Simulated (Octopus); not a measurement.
# SrAl2Si2 (P-3m1) in Octopus: reference runs

Reference runs on SrAl2Si2: the cell as given.

Program: Octopus 16.4. These are calculated values, not measurements. Logs are shortened: lines on timing, memory, paths and dates and some standing lists are left out, and cuts for length are marked.

## (1) Starting point

The structure is trigonal, space group P-3m1 (No. 164). The conventional cell has a = 4.190 Å, b = 4.190 Å, c = 7.439 Å, α = 90.00°, β = 90.00°, γ = 120.00°. Around Sr (site symmetry -3m) lie 6 Si at 3.18 Å. Around Si (site symmetry 3m) lie 4 Al at 2.53 to 2.57 Å. Around Al (site symmetry 3m) lie 4 Si at 2.53 to 2.57 Å.

The cell is a database's computed one.

## (2) Single point, PBEsol

The input, inp:

```
CalculationMode = gs
UnitsOutput = eV_Angstrom
PeriodicDimensions = 3
ExperimentalFeatures = yes
PseudopotentialSet = pseudodojo_pbesol
%LatticeParameters
 1*angstrom | 1*angstrom | 1*angstrom
%
%LatticeVectors
 4.1903851104 | 0 | 0
 -2.0951925552 | 3.6289799572 | 0
 0 | 0 | 7.43921561
%
%ReducedCoordinates
 "Sr" | 0 | 0 | 0
 "Si" | 0.3333333333 | 0.6666666667 | 0.27806265
 "Si" | 0.6666666667 | 0.3333333333 | 0.72193735
 "Al" | 0.3333333333 | 0.6666666667 | 0.62409557
 "Al" | 0.6666666667 | 0.3333333333 | 0.37590443
%
%Spacing
 0.13517371*angstrom | 0.13517371*angstrom | 0.13776325*angstrom
%
DerivativesOrder = 8
%KPointsGrid
 7 | 7 | 4
%
KPointsUseSymmetries = yes
XCFunctional = gga_x_pbe_sol + gga_c_pbe_sol
SmearingFunction = fermi_dirac
Smearing = 0.05*eV
ExtraStates = 9
Eigensolver = chebyshev_filter
ConvRelDens = 3e-7
MaximumIter = 120
Mixing = 0.2
```

Potentials or basis: pseudodojo_pbesol (PseudoDojo 0.4, PBEsol).

Run with:

```
> OMP_NUM_THREADS=1 octopus > out.log
```

out.log:

```text
Running octopus

Version                : 16.4
Optional libraries     :

************************** Calculation Mode **************************
Input: [CalculationMode = gs]
**********************************************************************

Input: [SpinComponents = unpolarized]

******************************* Space ********************************
Octopus will run in 3 dimension(s).
Octopus will treat the system as periodic in 3 dimension(s).
**********************************************************************

Input: [AllElectronType = no]
Input: [PseudopotentialSet = pseudodojo_pbesol]
Reading Coordinates from ReducedCoordinates block

****************************** Species *******************************
  Species 'Sr'
    type             : pseudopotential
    file             : 'Sr.upf'
    file format      : UPF2
    valence charge   : 10.0
    atomic number    :  38
    form on file     : kleinman-bylander
    lmax             : 2
    llocal           : -1
    projectors per l : 2
    total projectors : 6
    application form : kleinman-bylander
    orbitals         :  5
    bound orbitals   :  5

  Species 'Si'
    type             : pseudopotential
    file             : 'Si.upf'
    file format      : UPF2
    valence charge   : 4.0
    atomic number    :  14
    form on file     : kleinman-bylander
    lmax             : 2
    llocal           : -1
    projectors per l : 2
    total projectors : 6
    application form : kleinman-bylander
    orbitals         :  4
    bound orbitals   :  4

  Species 'Al'
    type             : pseudopotential
    file             : 'Al.upf'
    file format      : UPF2
    valence charge   : 3.0
    atomic number    :  13
    form on file     : kleinman-bylander
    lmax             : 2
    llocal           : -1
    projectors per l : 2
    total projectors : 6
    application form : kleinman-bylander
    orbitals         :  4
    bound orbitals   :  4

**********************************************************************

***************************** Symmetries *****************************
Space group No.  164
International: P-3m1
Schoenflies: D3d^3
Info: The system has    12 symmorphic symmetries that can be used.
  Index                Rotation matrix                      Fractional translations
    1 :     1   0   0     0   1   0     0   0   1      0.000000    0.000000    0.000000
    2 :    -1   0   0     0  -1   0     0   0  -1      0.000000    0.000000    0.000000
    3 :     0   1   0    -1  -1   0     0   0   1      0.000000    0.000000    0.000000
    4 :     0  -1   0     1   1   0     0   0  -1      0.000000    0.000000    0.000000
    5 :    -1  -1   0     1   0   0     0   0   1      0.000000    0.000000    0.000000
    6 :     1   1   0    -1   0   0     0   0  -1      0.000000    0.000000    0.000000
    7 :     0   1   0     1   0   0     0   0  -1      0.000000    0.000000    0.000000
    8 :     0  -1   0    -1   0   0     0   0   1      0.000000    0.000000    0.000000
    9 :     1   0   0    -1  -1   0     0   0  -1      0.000000    0.000000    0.000000
   10 :    -1   0   0     1   1   0     0   0   1      0.000000    0.000000    0.000000
   11 :    -1  -1   0     0   1   0     0   0  -1      0.000000    0.000000    0.000000
   12 :     1   1   0     0  -1   0     0   0   1      0.000000    0.000000    0.000000
Info: The system also has     0 nonsymmorphic symmetries (not used for electrons).
**********************************************************************

Input: [CurvMethod = curv_affine]
Input: [DerivativesStencil = stencil_stargeneral]

****************************** Lattice *******************************
  Lattice Vectors [A]
    4.190385    0.000000    0.000000
   -2.095193    3.628980    0.000000
    0.000000    0.000000    7.439216
  Cell volume =           113.1268 [A^3]
  Reciprocal-Lattice Vectors [A^-1]
    1.499429    0.865696   -0.000000
    0.000000    1.731392    0.000000
    0.000000   -0.000000    0.844603
  Cell angles [degree]
    alpha =   90.000
    beta  =   90.000
    gamma =  120.000
**********************************************************************

Checking if the generated full k-point grid is symmetric

    28 k-points generated from parameters :
 ---------------------------------------------------
    n =    7    7    4

    s1  =  0.50  0.50  0.00

[... 91 lines left out ...]

Info: Pseudopotential for Al
  Radii for localized parts:
    local part     =  1.4 A
    non-local part =  1.4 A
    orbitals       =  6.8 A

Input: [RelativisticCorrection = non_relativistic]
Input: [DFTULevel = dft_u_none]
Input: [MagneticConstrain = 0]

Info: Generating external potential
      done.
Input: [InteractionTiming = timing_exact]
Info: Octopus initialization completed.
Info: Starting calculation mode.
Info: Allocating ground state wave-functions
Info: Blocks of states
      Block       1 contains       4 states:       1 -       4
      Block       2 contains       4 states:       5 -       8
      Block       3 contains       4 states:       9 -      12
      Block       4 contains       4 states:      13 -      16
      Block       5 contains       4 states:      17 -      20
      Block       6 contains       1 states:      21 -      21
Info: Ground-state allocation done.
Info: Could not find 'restart/gs' directory for restart.
Info: No restart information will be read.

** Warning:
**   Unable to read wavefunctions.
**   Starting from scratch!

**************************** Eigensolver *****************************
Input: [Eigensolver = chebyshev_filter]
Input: [SubspaceDiagonalization = standard]
**********************************************************************

Input: [MixField = potential] (what to mix during SCF cycles)
Input: [MixingScheme = broyden]
Info: Mixing uses    4 steps and restarts after   20 steps.
Input: [LCAOStart = lcao_states]
Input: [LCAOScaleFactor = 1.000]
Input: [LCAOMaximumOrbitalRadius = 10.58 A]
Info: Unnormalized total charge =     24.014739
Info: Renormalized total charge =     24.000000

** Warning:
**   Symmetrization discrepancy ratio (scalar) =  3.12775E-05

Info: Setting up Hamiltonian.
Info: Performing initial LCAO calculation with     21 orbitals.
Info: Getting Hamiltonian matrix elements.

Eigenvalues [eV]
 #st  Spin   Eigenvalue      Occupation
#k =       1, k = (  0.000000,  0.000000,  0.000000)
   1   --   -30.063574       2.000000
   2   --   -12.266315       2.000000
   3   --   -12.054212       2.000000
   4   --   -12.054138       2.000000
   5   --    -5.753161       2.000000
   6   --    -3.761341       2.000000
[... 13 lines left out ...]
  20   --    13.258588       0.000000
  21   --    15.170555       0.000000
#k =       2, k = (  0.142857,  0.000000,  0.000000)
   1   --   -30.032629       2.000000
   2   --   -12.033237       2.000000
   3   --   -11.821695       2.000000
   4   --   -11.717221       2.000000
   5   --    -5.528550       2.000000
   6   --    -3.587291       2.000000
[... 13 lines left out ...]
  20   --    13.701906       0.000000
  21   --    15.502919       0.000000
[... 26 further k-points ...]
Fermi energy =     7.089869 eV
Info: Ground-state restart information will be written to 'restart/gs'.
Info: SCF using complex wavefunctions.
Info: Starting SCF iteration.

** Warning:
**   Symmetrization discrepancy ratio (scalar) =  1.47761E-02

*********************** SCF CYCLE ITER #    1 ************************
 etot  = -1.29114652E+03 abs_ev   =  3.61E+01 rel_ev   =  2.80E-01
 ediff =        4.74E+01 abs_dens =  3.04E+00 rel_dens =  1.27E-01
Matrix vector products: 700
Converged eigenvectors: 0

#  State  KPoint  Eigenvalue [eV]  Occupation    Error
      1       1      -30.066702    2.000000   ( 3.2E-06)
      1       3      -30.066701    2.000000   ( 3.0E-06)
      1       9      -30.066701    2.000000   ( 2.5E-06)
      1       2      -30.063970    2.000000   ( 5.9E-06)
      1       6      -30.063970    2.000000   ( 5.5E-06)
      1       5      -30.063970    2.000000   ( 5.4E-06)
      1      13      -30.063969    2.000000   ( 3.4E-06)
      1       4      -30.059532    2.000000   ( 1.3E-05)
[... 23 lines left out ...]
     21      23       40.462489    0.000000   ( 1.2E+01)
     21       7       40.833611    0.000000   ( 1.2E+01)
     21      22       41.452907    0.000000   ( 1.2E+01)
     21       1       42.709103    0.000000   ( 1.2E+01)
     21      19       44.787101    0.000000   ( 1.3E+01)
     21       2       46.383153    0.000000   ( 1.3E+01)
     21       4       52.984684    0.000000   ( 1.4E+01)
     21       8       52.998644    0.000000   ( 1.4E+01)

Density of states:

---------------%------------------------------------------------------
---------------%------------------------------------------------------
---------------%------------------------------------------------------
---------------%------------------------------------------------------
---------------%-----------%---%--------------------------------------
---------------%-----------%--%%%-------------------------------------
---------------%------%--%-%%-%%%-------------------------------------
%--------------%------%--%%%%-%%%%------------------------------------
%--------------%-----%%-%%%%%-%%%%------------------------------------
%--------------%-----%%-%%%%%%%%%%%%%%-%------------------------------
                             ^

Fermi energy =     4.501017 eV

**********************************************************************

*********************** SCF CYCLE ITER #    2 ************************
 etot  = -1.29132079E+03 abs_ev   =  5.54E-01 rel_ev   =  4.31E-03
 ediff =        6.40E-03 abs_dens =  3.61E-01 rel_dens =  1.51E-02
Matrix vector products: 700
Converged eigenvectors: 0
[... 219 lines left out ...]
Fermi energy =     4.649685 eV

**********************************************************************

Info: restarting mixing.

*********************** SCF CYCLE ITER #   21 ************************
 etot  = -1.28869036E+03 abs_ev   =  4.04E-06 rel_ev   =  3.20E-08
 ediff =        3.85E-07 abs_dens =  6.83E-07 rel_dens =  2.84E-08
Matrix vector products: 700
Converged eigenvectors: 128
[... 7 lines left out ...]
*********************** SCF CYCLE ITER #   22 ************************
 etot  = -1.28869031E+03 abs_ev   =  1.54E-05 rel_ev   =  1.22E-07
 ediff =        1.68E-06 abs_dens =  2.34E-06 rel_dens =  9.76E-08
Matrix vector products: 700
Converged eigenvectors: 95

#  State  KPoint  Eigenvalue [eV]  Occupation    Error
      1       1      -30.434759    2.000000   ( 2.6E-08)
      1       3      -30.434758    2.000000   ( 2.2E-08)
      1       9      -30.434758    2.000000   ( 1.9E-08)
      1       2      -30.432112    2.000000   ( 2.8E-08)
      1       6      -30.432112    2.000000   ( 2.5E-08)
      1       5      -30.432112    2.000000   ( 2.5E-08)
      1      13      -30.432111    2.000000   ( 2.0E-08)
      1       4      -30.427811    2.000000   ( 2.4E-08)
[... 23 lines left out ...]
     20      28       10.877899    0.000000   ( 3.6E-03)
     21      26       10.967992    0.000000   ( 9.4E-03)
     21      21       11.030215    0.000000   ( 9.0E-03)
     21      28       11.270370    0.000000   ( 8.8E-03)
     21      25       11.386558    0.000000   ( 1.3E-02)
     21      23       11.601631    0.000000   ( 1.2E-02)
     21      27       11.745620    0.000000   ( 7.9E-03)
     21      24       12.079726    0.000000   ( 6.6E-03)

Density of states:

-----------------------------%----------------------------------------
-----------------------------%----------------------------------------
-----------------------------%----------------------------------------
-----------------------------%----------------------------------------
-----------------------------%----------------------------------------
-----------------------------%--------------------------------%-------
-----------------------------%-------------------------%------%-------
%----------------------------%-----------------------%-%---%%%%%%%%---
%----------------------------%---------------%---%%%%%%%%--%%%%%%%%%--
%----------------------------%-----------%%%%%--%%%%%%%%%%%%%%%%%%%%%-
                                                         ^

Fermi energy =     4.649684 eV

**********************************************************************

Info: SCF converged in   22 iterations

** Warning:
**   Some of the states are not fully converged!

Info: Number of matrix-vector products:      15400
Info: Finished writing information to 'restart/gs'.

Octopus emitted 25 warnings.
```

Wall time 11 min (1 thread of Arm Neoverse V2, shared host); peak memory 1.4 GiB.

What came out:

```yaml
Free_energy: -1288.7011 eV
Largest_force: 0.139 eV/Å
Band_gap_on_the_k_mesh: none (metal or under the smearing width)
```

Forces in eV/Å, atoms in the order of the input:
```
Sr   0.000  0.000  0.000
Si   0.000  0.000 -0.139
Si   0.000  0.000  0.139
Al   0.000  0.000  0.045
Al   0.000  0.000 -0.045
```

Levels at points of the mesh, in eV from the Fermi level:
```
           k point  band 8  band 9  band 10  band 11  band 12  band 13  band 14  band 15  band 16  band 17
(0.00, 0.00, 0.00)   -1.21   -1.21    -0.13     0.36     0.36     0.94     1.15     2.39     2.39     2.73
(0.00, 0.00, 0.50)   -2.13   -1.01    -1.01    -0.20    -0.20     0.40     2.05     2.05     2.24     3.87
```
